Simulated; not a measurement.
# Notes on Na2CO3

```xyz
12
Lattice="4.3895 2.5835 0.0000 4.3895 -2.5835 0.0000 1.2168 0.0000 -5.7893" Properties=species:S:1:pos:R:3 pbc="T T T"
Na    0.0000    0.0000    0.0000
Na    0.6084    0.0000   -2.8946
Na    6.1997    0.0000   -1.4598
Na    3.7961    0.0000   -4.3294
C     6.7479    0.0000   -4.3485
C     3.2478    0.0000   -1.4408
O     6.1507   -1.0672   -4.1296
O     3.8450   -1.0672   -1.6596
O     3.8450    1.0672   -1.6596
O     6.1507    1.0672   -4.1296
O     7.9344    0.0000   -4.7778
O     2.0614    0.0000   -1.0115
```

Single point with r2SCAN, no spin polarisation. Cutoff 500 eV, PAW datasets, 4×4×4 Γ-centred k mesh, cold filling (width 0.0408 eV).

Electronic structure: The gap is 4.79 eV, indirect (the least direct gap found is 4.82 eV).
Stress: The pressure is 9.7 GPa (compression positive), so with the atoms held at these fractions the cell would first expand; the forces are large, so a full relaxation may end otherwise. The principal stresses 0.2, 11.7, 17.2 GPa differ, so its shape would change too.
Formation energy: -1.84 eV an atom against the elements' usual phases (free molecules for gases, crystals otherwise, with no correction for O₂ or N₂), so it is bound against them; other compounds may still compete. Relaxing would lower it.
Band edges: Within 0.7 eV of the edges, the states project mainly on O p (99 %) below the gap and on Na s (66 %) and O s (22 %) above it.

Origin: a database entry at a rescaled volume. Caveats: forces this large suggest misplaced atoms in the database entry; atoms or cell far from equilibrium.

The run behind this (12 atoms in its input) took 43 s (wall time) on one thread of Arm Neoverse V2, with a peak memory of 0.78 GiB. The command was `dft run input.yaml --threads 1 --pin off --max-ram 2560MiB --backend cpu --events-out ev --progress --plain --runs-dir out`. The host was shared with other jobs. The program was a development build.
